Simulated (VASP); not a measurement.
The system is TiPbO3.

```
Pb Ti O
1.0
     3.96905    0.00000    0.00000
     0.00000    3.96905    0.00000
     0.00000    0.00000    3.96905
Pb Ti O
1 1 3
Cartesian
  0.0000 0.0000 0.0000
  1.9845 1.9845 1.9845
  0.0000 1.9845 1.9845
  1.9845 1.9845 0.0000
  1.9845 0.0000 1.9845
```

Measurements of this composition are mostly on another form, of space group No. 99.

| Quantity | Value |
| --- | --- |
| Program | VASP 6.6.1 |
| Task | relaxation of cell and atoms |
| Functional | PBEsol |
| Potentials or basis | VASP PAW PBE potentials, release 64 (Pb_d, Ti_sv, O) |
| Cutoff | 600 eV |
| k mesh | 7 × 7 × 7 |
| Occupations | fermi-dirac, width 0.05 eV |
| Spin | no spin polarisation |

At the start: pressure -6.5 GPa; volume 12.51 Å³/atom.

Q: How do energy, volume and symmetry change on relaxing?

A: Over 3 steps the energy falls by 9.5 meV/atom and the volume is 12.05 Å³/atom (-3.6 %); space group Pm-3m (No. 221, to 0.05 Å).

The path:
```
step  energy change (eV)  largest force (eV/Å)  pressure (GPa)  volume (Å³)
   1              0.0000                0.0000           -6.50        62.53
   2              0.0037                0.0000            7.68        58.05
   3             -0.0474                0.0000           -0.04        60.27
```

Final structure:
```yaml
crystal:
  lattice:
    - [3.92074, 0.00000, 0.00000]
    - [0.00000, 3.92074, 0.00000]
    - [0.00000, 0.00000, 3.92074]
  atoms:
    - { symbol: Pb, position: [0.00000, 0.00000, 0.00000] }
    - { symbol: Ti, position: [0.50000, 0.50000, 0.50000] }
    - { symbol: O, position: [0.00000, 0.50000, 0.50000] }
    - { symbol: O, position: [0.50000, 0.50000, 0.00000] }
    - { symbol: O, position: [0.50000, 0.00000, 0.50000] }
```

Caveat: the PAW data sets were made with another functional, which shifts forces and pressure a little.

The PBEsol cell relaxation behind this (5 atoms in its input) took 68 s of wall time on one MPI rank of Intel Xeon Platinum 8488C (Sapphire Rapids). Command: `mpirun -np 1 vasp_std > vasp.out`. The host was shared with other jobs.
